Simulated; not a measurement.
# ThS (Fm-3m): reference runs

Aim: a first look at ThS with PBE, on the cell as given and on a disturbed one.

All numbers are computed with an electronic-structure code; they aren't measurements. Logs are shortened: lines on timing, memory, paths and dates and some standing lists are left out, and cuts for length are marked.

## (1) The crystal as given

The structure is cubic, space group Fm-3m (No. 225). Conventional cell: a = 5.682 Å, b = 5.682 Å, c = 5.682 Å, α = 90.00°, β = 90.00°, γ = 90.00°. Around Th (site symmetry m-3m) lie 6 S at 2.84 Å. S (site symmetry m-3m) is surrounded by 6 Th at 2.84 Å.

## (2) Single point, PBE

Input file input.yaml:

```yaml
crystal:
  lattice:
    - [0.0, 2.841, 2.841]
    - [2.841, 0.0, 2.841]
    - [2.841, 2.841, 0.0]
  atoms:
    - { symbol: Th, position: [0.0, 0.0, 0.0] }
    - { symbol: S, position: [0.5, 0.5, 0.5] }
kpoints:
  mp_grid: { grid: [8, 8, 8] }
scf:
  occupations: { method: fermi_dirac, width: 0.05 }
hamiltonian:
  xc: pbe
  pseudopotentials: { kind: all_electron, lapw: { basis_error: 0.001 } }
output:
  forces: true
  stress: true
  eigenvalues: true
  populations: true
```

Potentials or basis: all-electron LAPW, scalar-relativistic.

The run is started by

```bash
$ dft run input.yaml --threads 2 --pin off --max-ram 6144MiB --backend cpu --events-out ev --progress --plain --runs-dir out
```

Output:

```text
Warning: RAYON_NUM_THREADS=2 ignored (pool sized by the plan → 2); use --threads N
Th: projections on atomic orbitals take those of the free atom 1s2 2s2 2p6 3s2 3p6 3d10 4s2 4p6 4d10 4f14 5s2 5p6 5d10 5f0 6s2 6p6 6d2 7s2, of charge +0.00 (hamiltonian.pseudopotentials.projection_atoms)
S: projections on atomic orbitals take those of the free atom 1s2 2s2 2p6 3s2 3p4, of charge +0.00 (hamiltonian.pseudopotentials.projection_atoms)
LAPW: plane waves up to 6.904 Å⁻¹, error target 1.0e-3 eV per atom; small_component_spin mean_spin; S in spheres of 1.293 Å, 14 of its electrons in bands, Dirac shells []; Th in spheres of 1.548 Å, 30 of its electrons in bands, Dirac shells [] (how accurate: hamiltonian.pseudopotentials.lapw.basis_error, Limitations)
Engine: dft, aarch64-unknown-linux-gnu
Pseudopotentials: kind: all_electron
Pseudopotential: Th, LAPW, valence charge 30, lapw/all_electron/scalar/gaussian/Th, Koelling and Harmon's equation, gaussian nucleus
Pseudopotential: S, LAPW, valence charge 14, lapw/all_electron/scalar/gaussian/S, Koelling and Harmon's equation, gaussian nucleus
Functional definition: PBE
  parameter kappa = 0.804
  parameter beta = 0.06672455060314922
  exchange = pbe_x(kappa = kappa, mu = beta*pi^2/3)
  correlation = pbe_c(beta = beta)
Crystal: 2 atoms, lattice volume = 45.861 Å³
Basis set: ecut = 181.61714296002293 eV, 259 PW (Γ), exchange–correlation at level 2
Bands: 27, of which v1, the nominal top of the filled ones, is band 22 counted from 1 (21 counted from 0)
Symmetry: 48 space group operations
Space group: Fm-3m (ITA 225), of the structure as read, at distance tolerance 3.6e-5 Å
k-points: 29 of 512
Non-local potential: Th, projectors of the file, none
Non-local potential: S, projectors of the file, none
Initial density: superposition of atomic densities (chi_scale 0.1, normalization cell, long waves kept (reshape's long-wave potential 0.00 eV rms))
Initial wavefunctions: plane waves of lowest kinetic energy (no species holds an atomic orbital)
Functional: x = pbe(κ = 0.804, μ = 0.2195149727645171), c = pbe(β = 0.06672455060314922)
iter 1 solved again at ethr=5.66e-4 eV; its pass at ethr=1.00e-1 eV (dr2=2.49e-1 eV) is discarded
SCF iter   1: F=—  HF=-730169.261838 eV  |F-HF|=—  |Δ(HF+E_count)|=         —  Δρ=1.74e-2  dr2=2.49e-1  ethr=5.66e-4  ⟨swp⟩=2.4  Hψ=5222  notcnv=0
preconditioner: auto → Kerker (q_TF=auto, 2.710 Å⁻¹)  [metal: Δε(μ)=0.016 eV  Ē_g=12.008 eV  σ=0.050 eV  W_gap=0.08  n_scr=14 (ndim 8)  ℏωp=21.9 eV  f_vac=0.000  D(μ)=2.21/eV (n_scr^D=14)]
SCF iter   2: F=—  HF=-730169.189955 eV  |F-HF|=—  |Δ(HF+E_count)|=   7.19e-2  Δρ=1.32e-2  dr2=1.63e-1  ethr=5.66e-4  ⟨swp⟩=2.8  Hψ=2586  notcnv=0  defer=1
SCF iter   3: F=—  HF=-730169.159990 eV  |F-HF|=—  |Δ(HF+E_count)|=   3.00e-2  Δρ=5.35e-3  dr2=2.65e-2  ethr=3.71e-4  ⟨swp⟩=2.0  Hψ=2552  notcnv=0  defer=1
SCF iter   4: F=—  HF=-730169.159224 eV  |F-HF|=—  |Δ(HF+E_count)|=   7.67e-4  Δρ=3.85e-3  dr2=1.52e-2  ethr=6.03e-5  ⟨swp⟩=2.0  Hψ=2482  notcnv=0
iter 5 solved again at ethr=6.18e-7 eV; its pass at ethr=3.46e-5 eV (dr2=2.72e-4 eV) is discarded
SCF iter   5: F=—  HF=-730169.158495 eV  |F-HF|=—  |Δ(HF+E_count)|=         —  Δρ=8.52e-4  dr2=2.77e-4  ethr=6.18e-7  ⟨swp⟩=2.6  Hψ=4063  notcnv=0
the basis was enlarged: its passes take 43.5 KiB over the memory plan, 2 of 2 planned eigensolver slots
SCF iter   6: F=—  HF=-730169.158240 eV  |F-HF|=—  |Δ(HF+E_count)|=   2.55e-4  Δρ=2.28e-4  dr2=3.37e-5  ethr=6.18e-7  ⟨swp⟩=3.0  Hψ=2524  notcnv=0
SCF iter   7: F=—  HF=-730169.158240 eV  |F-HF|=—  |Δ(HF+E_count)|=   1.05e-7  Δρ=8.98e-5  dr2=4.59e-6  ethr=7.67e-8  ⟨swp⟩=2.0  Hψ=2422  notcnv=0
SCF iter   8: F=—  HF=-730169.158238 eV  |F-HF|=—  |Δ(HF+E_count)|=   1.48e-6  Δρ=2.92e-5  dr2=6.02e-7  ethr=1.04e-8  ⟨swp⟩=2.9  Hψ=2451  notcnv=0
SCF iter   9: F=-730169.158238 eV  HF=-730169.158238 eV  |F-HF|=2.74e-8  |Δ(HF+E_count)|=   2.29e-8  Δρ=1.06e-5  dr2=8.21e-8  ethr=1.37e-9  ⟨swp⟩=3.0  Hψ=2492  notcnv=0
SCF 1 converged in 9 iterations: F = -730169.158238 eV  dr2 = 8.21e-8
SCF converged after 9 iterations
Free energy (F): -730169.158238 eV
Harris-Foulkes:  -730169.158238 eV  (|F-HF|=2.74e-8)
Internal energy: -730169.142049 eV  (E = F + TS)
E sigma→0 (E₀):  -730169.150144 eV
Entropy (-TS):   -0.016189 eV (-8.095 meV/atom)
Fermi energy:    19.297272 eV
--- Per-component energies (eV) ---
  E_band       = -3218.149505
  E_kinetic    = 869799.402238
  E_xc         = -13139.686747
  E_electrostatic = -1586828.857540  (all electrons and nuclei)
  E_smearing   = -0.016189  (= −TS)
  E_closure    = 0.000000  (closes the sum)
  E_atoms      = -730154.165084  (free atoms, spherical and without spin; not in F)
  Σ components = -730169.158238   (vs F -730169.158238, Δ=0.00e0)
  Basis errors (estimates in eV, not in F): energy 6.1e-4 per atom: plane waves 5.6e-4 (3.2e-4 summed), levels above the bands 2.3e-11, relativity 3.2e-8, radial functions 4.6e-5, core shells 3.0e-7; eigenvalues (radial functions only) 1.4e-6; not estimated: angular momenta, meshes, grids; target (lapw.basis_error) 1.0e-3; muffin-tin radii S 1.293 Å, Th 1.548 Å
--- Forces (eV/Å), atoms counted from 1 ---
  atom   1  Th     0.00000000     0.00000000    -0.00000000
  atom   2  S     -0.00000000     0.00000000     0.00000000
  max |Σ_I F_I| component: 7.63e-30 eV/Å
--- Stress (GPa, compression-positive) ---
        2.418487       0.000000       0.000000
        0.000000       2.418487       0.000000
        0.000000       0.000000       2.418487
  P = ⅓ Tr σ = 2.4185 GPa (24.185 kbar)
--- Band table (eV; the first three rows and the last of 29) ---
  k-point 0: bands = ["-256.4286", "-187.7055", "-164.2261", "-164.2261", "-164.2261", "-132.4780", "-132.4780", "-132.4780", "-64.8528", "-64.8528", "-64.8395", "-64.8395", "-64.8395", "-20.5406", "1.7259", "1.7259", "1.7259", "4.3730", "15.1399", "15.1399", "15.1399", "18.7645", "18.7645", "18.7645", "19.9918", "19.9918", "20.0167"]
  k-point 1: bands = ["-256.4286", "-187.7055", "-164.2261", "-164.2261", "-164.2261", "-132.4780", "-132.4780", "-132.4780", "-64.8528", "-64.8528", "-64.8394", "-64.8394", "-64.8394", "-20.5312", "1.3423", "1.7130", "1.7130", "4.8224", "14.5606", "14.8217", "14.8217", "18.5683", "18.9871", "18.9871", "20.3881", "20.3881", "20.5502"]
  k-point 2: bands = ["-256.4286", "-187.7055", "-164.2261", "-164.2261", "-164.2261", "-132.4780", "-132.4780", "-132.4780", "-64.8528", "-64.8528", "-64.8394", "-64.8394", "-64.8394", "-20.5083", "0.6790", "1.6822", "1.6822", "5.6578", "13.4864", "14.2188", "14.2188", "18.6511", "19.5555", "19.5555", "20.9828", "20.9828", "21.2528"]
  k-point 28: bands = ["-256.4286", "-187.7055", "-164.2261", "-164.2261", "-164.2261", "-132.4780", "-132.4780", "-132.4780", "-64.8528", "-64.8528", "-64.8394", "-64.8394", "-64.8393", "-20.4553", "0.9784", "0.9784", "0.9852", "5.4412", "13.5027", "15.1737", "15.1737", "18.8852", "18.8852", "21.0797", "21.0797", "21.1900", "21.4493"]
--- Löwdin populations: 2 sites ---
  site symbol       q [e]
     0     Th     89.9654
     1      S     15.9274
  spilling = 0.001011 (of n_electrons = 106.000000)
```

Run time: 4.7 s. Hardware: 2 threads of Arm Neoverse V1, shared host; peak memory 0.28 GiB.

Results:

```
Free energy            : -730169.1582 eV
Pressure               : 2.4 GPa
Band gap on the k mesh : none (metal or under the smearing width)
```

Caveat: spin-orbit coupling is left out, which moves the levels of the heavy elements.

## (3) Single point, PBE (atoms moved at random, drawn with an rms of 0.05 Å)

input.yaml, as its differences from that of step 2:

```diff
@@ -6,4 +6,4 @@
   atoms:
-    - { symbol: Th, position: [0.0, 0.0, 0.0] }
-    - { symbol: S, position: [0.5, 0.5, 0.5] }
+    - { symbol: Th, position: [-0.006378, 0.00872, -0.016326] }
+    - { symbol: S, position: [0.51291, 0.49464, 0.495324] }
 kpoints:
```

Potentials or basis: all-electron LAPW, scalar-relativistic.

The run is started by

```bash
$ dft run input.yaml --threads 2 --pin off --max-ram 6144MiB --backend cpu --events-out ev --progress --plain --runs-dir out
```

Output:

```text
Warning: RAYON_NUM_THREADS=2 ignored (pool sized by the plan → 2); use --threads N
Th: projections on atomic orbitals take those of the free atom 1s2 2s2 2p6 3s2 3p6 3d10 4s2 4p6 4d10 4f14 5s2 5p6 5d10 5f0 6s2 6p6 6d2 7s2, of charge +0.00 (hamiltonian.pseudopotentials.projection_atoms)
S: projections on atomic orbitals take those of the free atom 1s2 2s2 2p6 3s2 3p4, of charge +0.00 (hamiltonian.pseudopotentials.projection_atoms)
LAPW: plane waves up to 7.139 Å⁻¹, error target 1.0e-3 eV per atom; small_component_spin mean_spin; S in spheres of 1.244 Å, 14 of its electrons in bands, Dirac shells []; Th in spheres of 1.509 Å, 30 of its electrons in bands, Dirac shells [] (how accurate: hamiltonian.pseudopotentials.lapw.basis_error, Limitations)
Engine: dft, aarch64-unknown-linux-gnu
Pseudopotentials: kind: all_electron
Pseudopotential: Th, LAPW, valence charge 30, lapw/all_electron/scalar/gaussian/Th, Koelling and Harmon's equation, gaussian nucleus
Pseudopotential: S, LAPW, valence charge 14, lapw/all_electron/scalar/gaussian/S, Koelling and Harmon's equation, gaussian nucleus
Functional definition: PBE
  parameter kappa = 0.804
  parameter beta = 0.06672455060314922
  exchange = pbe_x(kappa = kappa, mu = beta*pi^2/3)
  correlation = pbe_c(beta = beta)
Crystal: 2 atoms, lattice volume = 45.861 Å³
Basis set: ecut = 194.1999589196417 eV, 283 PW (Γ), exchange–correlation at level 2
Bands: 27, of which v1, the nominal top of the filled ones, is band 22 counted from 1 (21 counted from 0)
Symmetry: 1 space group operations
Space group: P1 (ITA 1), of the structure as read, at distance tolerance 3.6e-5 Å
k-points: 260 of 512 (time reversal used)
Non-local potential: Th, projectors of the file, none
Non-local potential: S, projectors of the file, none
Initial density: superposition of atomic densities (chi_scale 0.1, normalization cell, long waves kept (reshape's long-wave potential 0.00 eV rms))
Initial wavefunctions: plane waves of lowest kinetic energy (no species holds an atomic orbital)
Functional: x = pbe(κ = 0.804, μ = 0.2195149727645171), c = pbe(β = 0.06672455060314922)
iter 1 solved again at ethr=6.17e-4 eV; its pass at ethr=1.00e-1 eV (dr2=2.71e-1 eV) is discarded
SCF iter   1: F=—  HF=-730169.233463 eV  |F-HF|=—  |Δ(HF+E_count)|=         —  Δρ=1.82e-2  dr2=2.72e-1  ethr=6.17e-4  ⟨swp⟩=2.5  Hψ=47008  notcnv=0
preconditioner: auto → Kerker (q_TF=auto, 2.710 Å⁻¹)  [metal: Δε(μ)=0.002 eV  Ē_g=12.020 eV  σ=0.050 eV  W_gap=0.01  n_scr=14 (ndim 8)  ℏωp=21.9 eV  f_vac=0.000  D(μ)=2.19/eV (n_scr^D=14)]
SCF iter   2: F=—  HF=-730169.159446 eV  |F-HF|=—  |Δ(HF+E_count)|=   7.40e-2  Δρ=1.37e-2  dr2=1.74e-1  ethr=6.17e-4  ⟨swp⟩=2.9  Hψ=23385  notcnv=0  defer=1
SCF iter   3: F=—  HF=-730169.126880 eV  |F-HF|=—  |Δ(HF+E_count)|=   3.26e-2  Δρ=5.45e-3  dr2=2.67e-2  ethr=3.95e-4  ⟨swp⟩=2.0  Hψ=22887  notcnv=0  defer=1
SCF iter   4: F=—  HF=-730169.125069 eV  |F-HF|=—  |Δ(HF+E_count)|=   1.81e-3  Δρ=3.54e-3  dr2=1.27e-2  ethr=6.07e-5  ⟨swp⟩=2.0  Hψ=22271  notcnv=0  defer=1
iter 5 solved again at ethr=5.12e-7 eV; its pass at ethr=2.88e-5 eV (dr2=2.25e-4 eV) is discarded
SCF iter   5: F=—  HF=-730169.124383 eV  |F-HF|=—  |Δ(HF+E_count)|=         —  Δρ=7.54e-4  dr2=2.31e-4  ethr=5.12e-7  ⟨swp⟩=2.7  Hψ=36420  notcnv=0
the basis was enlarged: its passes take 212.7 KiB over the memory plan, 2 of 2 planned eigensolver slots
SCF iter   6: F=—  HF=-730169.124177 eV  |F-HF|=—  |Δ(HF+E_count)|=   2.06e-4  Δρ=2.08e-4  dr2=2.27e-5  ethr=5.12e-7  ⟨swp⟩=3.0  Hψ=22579  notcnv=0
SCF iter   7: F=—  HF=-730169.124178 eV  |F-HF|=—  |Δ(HF+E_count)|=   1.04e-6  Δρ=6.53e-5  dr2=2.26e-6  ethr=5.15e-8  ⟨swp⟩=2.0  Hψ=21673  notcnv=0
SCF iter   8: F=—  HF=-730169.124177 eV  |F-HF|=—  |Δ(HF+E_count)|=   3.20e-7  Δρ=2.15e-5  dr2=2.70e-7  ethr=5.13e-9  ⟨swp⟩=3.0  Hψ=21973  notcnv=0
SCF iter   9: F=-730169.124177 eV  HF=-730169.124177 eV  |F-HF|=1.57e-8  |Δ(HF+E_count)|=   2.68e-8  Δρ=8.29e-6  dr2=4.18e-8  ethr=6.14e-10  ⟨swp⟩=3.0  Hψ=22456  notcnv=0
SCF 1 converged in 9 iterations: F = -730169.124177 eV  dr2 = 4.18e-8
SCF converged after 9 iterations
Free energy (F): -730169.124177 eV
Harris-Foulkes:  -730169.124177 eV  (|F-HF|=1.57e-8)
Internal energy: -730169.108108 eV  (E = F + TS)
E sigma→0 (E₀):  -730169.116143 eV
Entropy (-TS):   -0.016070 eV (-8.035 meV/atom)
Fermi energy:    19.288125 eV
--- Per-component energies (eV) ---
  E_band       = -3218.112935
  E_kinetic    = 869799.699770
  E_xc         = -13139.727814
  E_electrostatic = -1586829.080063  (all electrons and nuclei)
  E_smearing   = -0.016070  (= −TS)
  E_closure    = 0.000000  (closes the sum)
  E_atoms      = -730154.165084  (free atoms, spherical and without spin; not in F)
  Σ components = -730169.124177   (vs F -730169.124177, Δ=0.00e0)
  Basis errors (estimates in eV, not in F): energy 6.0e-4 per atom: plane waves 5.6e-4 (3.2e-4 summed), levels above the bands 2.5e-11, relativity 6.9e-8, radial functions 4.4e-5, core shells 6.2e-7; eigenvalues (radial functions only) 7.2e-7; not estimated: angular momenta, meshes, grids; target (lapw.basis_error) 1.0e-3; muffin-tin radii S 1.244 Å, Th 1.509 Å
--- Forces (eV/Å), atoms counted from 1 ---
  atom   1  Th    -0.05785784     0.75440401     0.12406406
  atom   2  S      0.05785798    -0.75440567    -0.12406461
  max |Σ_I F_I| component: 1.67e-6 eV/Å
--- Stress (GPa, compression-positive) ---
        2.473320       0.036574       0.005878
        0.036574       3.429663      -0.078451
        0.005878      -0.078451       2.494692
  P = ⅓ Tr σ = 2.7992 GPa (27.992 kbar)
--- Band table (eV; the first three rows and the last of 260) ---
  k-point 0: bands = ["-256.4254", "-187.7046", "-164.2240", "-164.2239", "-164.2212", "-132.4771", "-132.4771", "-132.4762", "-64.8513", "-64.8481", "-64.8377", "-64.8362", "-64.8362", "-20.5396", "1.7055", "1.7275", "1.7280", "4.3831", "15.1094", "15.1098", "15.1181", "18.7668", "18.7869", "18.7895", "19.9957", "20.0162", "20.0164"]
  k-point 1: bands = ["-256.4254", "-187.7046", "-164.2240", "-164.2239", "-164.2212", "-132.4771", "-132.4771", "-132.4762", "-64.8513", "-64.8481", "-64.8377", "-64.8362", "-64.8362", "-20.5302", "1.3326", "1.7052", "1.7147", "4.8308", "14.5184", "14.8019", "14.8361", "18.5635", "18.9891", "18.9933", "20.3882", "20.3953", "20.5529"]
  k-point 2: bands = ["-256.4254", "-187.7046", "-164.2240", "-164.2239", "-164.2212", "-132.4771", "-132.4771", "-132.4762", "-64.8513", "-64.8481", "-64.8377", "-64.8362", "-64.8362", "-20.5073", "0.6700", "1.6743", "1.6834", "5.6643", "13.4689", "14.2122", "14.2366", "18.6382", "19.5473", "19.5489", "20.9712", "20.9856", "21.2539"]
  k-point 259: bands = ["-256.4254", "-187.7046", "-164.2240", "-164.2239", "-164.2212", "-132.4771", "-132.4771", "-132.4762", "-64.8512", "-64.8481", "-64.8377", "-64.8362", "-64.8361", "-20.4747", "-0.0069", "1.6311", "1.6404", "6.6322", "12.2688", "13.5749", "13.5866", "19.7792", "20.4221", "20.4257", "21.3056", "21.3395", "21.6962"]
--- Löwdin populations: 2 sites ---
  site symbol       q [e]
     0     Th     89.9683
     1      S     15.9243
  spilling = 0.001014 (of n_electrons = 106.000000)
```

populations.tsv:

```text
# site	symbol	l	j	q
# orbitals = lowdin
# n_electrons = 106.000000
# spilling = 0.001014
# projection_atom_Th: 1s2 2s2 2p6 3s2 3p6 3d10 4s2 4p6 4d10 4f14 5s2 5p6 5d10 5f0 6s2 6p6 6d2 7s2
# projection_atom_S: 1s2 2s2 2p6 3s2 3p4
0	Th	0_1S	-	2.000000
0	Th	0_2S	-	1.999997
0	Th	0_3S	-	1.999962
0	Th	0_4S	-	1.999665
0	Th	0_5S	-	1.996868
0	Th	0_6S	-	1.960307
0	Th	0_7S	-	0.403335
0	Th	1_2P	-	6.000000
0	Th	1_3P	-	6.000000
0	Th	1_4P	-	5.999992
0	Th	1_5P	-	5.999606
0	Th	1_6P	-	5.958054
0	Th	2_3D	-	10.000000
0	Th	2_4D	-	9.999999
0	Th	2_5D	-	9.999648
0	Th	2_6D	-	2.912278
0	Th	3_4F	-	14.000000
0	Th	3_5F	-	0.738577
1	S	0_1S	-	1.999831
1	S	0_2S	-	1.988193
1	S	0_3S	-	1.556480
1	S	1_2P	-	5.998421
1	S	1_3P	-	4.381346
```

Run time: 51 s. Hardware: 2 threads of Arm Neoverse V1, shared host; peak memory 0.6 GiB.

What came out:

```
Free energy            : -730169.1242 eV
Pressure               : 2.8 GPa
Largest force          : 0.767 eV/Å
Band gap on the k mesh : none (metal or under the smearing width)
```

Forces in eV/Å, atoms in the order of the input:
```
Th  -0.058  0.754  0.124
S    0.058 -0.754 -0.124
```

Stress tensor (GPa, compression positive):
```
 2.47  0.04  0.01
 0.04  3.43 -0.08
 0.01 -0.08  2.49
```

Levels at points of the mesh, in eV from the Fermi level:
```
              k point  band 20  band 21  band 22  band 23  band 24  band 25
   (0.00, 0.00, 0.00)    -4.18    -4.17    -0.52    -0.50    -0.50     0.71
  (0.00, 0.00, -0.50)    -5.71    -5.70     0.49     1.13     1.13     2.01
  (0.00, -0.50, 0.00)    -5.71    -5.70     0.49     1.13     1.14     2.01
 (0.00, -0.50, -0.50)    -3.89    -3.79    -2.77     1.60     1.63     1.91
  (-0.50, 0.00, 0.00)    -5.72    -5.71     0.49     1.14     1.14     2.02
 (-0.50, 0.00, -0.50)    -3.89    -3.77    -2.91     1.56     1.62     1.96
 (-0.50, -0.50, 0.00)    -3.89    -3.79    -2.78     1.60     1.63     1.91
(-0.50, -0.50, -0.50)    -5.71    -5.70     0.49     1.13     1.14     2.02
```

Caveat: spin-orbit coupling is left out, which moves the levels of the heavy elements.
